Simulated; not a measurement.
FeBiO3:

```xyz
5
Lattice="3.7514 0.0000 0.0000 0.0000 3.7514 0.0000 0.0000 0.0000 4.8798" Properties=species:S:1:pos:R:3 pbc="T T T"
Bi    1.8757    1.8757    0.2377
Fe    0.0000    0.0000    2.3236
O     0.0000    1.8757    1.6124
O     1.8757    0.0000    1.6124
O     0.0000    0.0000    4.1786
```

Measurements of this composition are mostly on another form, of space group No. 161.

| Quantity | Value |
| --- | --- |
| Program | unnamed code |
| Task | single point |
| Functional | PBE |
| Potentials or basis | built-in PAW |
| Cutoff | 420 eV (not typed: the program's choice for these potentials) |
| k mesh | 7 × 7 × 6 |
| Occupations | fermi-dirac, width 0.05 eV |
| Spin | collinear spin, ferromagnetic start |
| Starting moments | [0.0, 3.0, 0.0, 0.0, 0.0] μB |

On this cell: pressure -0.1 GPa; largest force 0.698 eV/Å; net moment 4.85 μB per cell; site moments Bi +0.02; Fe +3.50; O +0.19, +0.32 μB; band gap on the k mesh none (metal or under the smearing width).

The same run follows on a disturbed copy (atoms moved at random, drawn with an rms of 0.05 Å):

```xyz
5
Lattice="3.7514 0.0000 0.0000 0.0000 3.7514 0.0000 0.0000 0.0000 4.8798" Properties=species:S:1:pos:R:3 pbc="T T T"
Bi    1.8495    1.8787    0.2412
Fe    0.0186    0.0384    2.3513
O     0.1045    1.8903    1.6102
O     1.8905    0.0381    1.6495
O     0.0142   -0.0121    4.1308
```

**Question.** What does the disturbed cell give?

**Answer.** The energy (extrapolated to zero smearing) moves by +11.9 meV/atom; pressure 1.8 GPa; largest force 0.911 eV/Å; net moment 4.89 μB per cell; site moments Bi +0.02; Fe +3.42; O +0.19, +0.31 μB; band gap on the k mesh none (metal or under the smearing width).

Forces on the atoms (eV/Å):
```
Bi   0.225  0.105  0.317
Fe  -0.055 -0.223 -0.474
O   -0.746  0.239 -0.206
O    0.424 -0.180 -0.534
O    0.152  0.059  0.896
```

Stress tensor (GPa, compression positive):
```
 1.69 -0.10 -1.83
-0.10  0.44 -0.78
-1.83 -0.78  3.38
```

Caveats: spin-orbit coupling is left out, which moves the levels of the heavy elements; a cell with one magnetic atom can't hold antiferromagnetic order, which such compounds often take; semilocal functionals often make such compounds metallic where correlation or magnetic order opens a gap, which also shifts bond lengths.

Cost: of two timed runs behind this (PBE single point; inputs of 5 atoms), the shorter took 7 s of wall time and the longer 29 s, on 2 threads of Intel Xeon Platinum 8581C (Emerald Rapids). Launch command: `dft run input.yaml --threads 2 --pin off --max-ram 5120MiB --backend cpu --events-out ev --progress --plain --runs-dir out`. The hosts were shared, and the program was a development build.
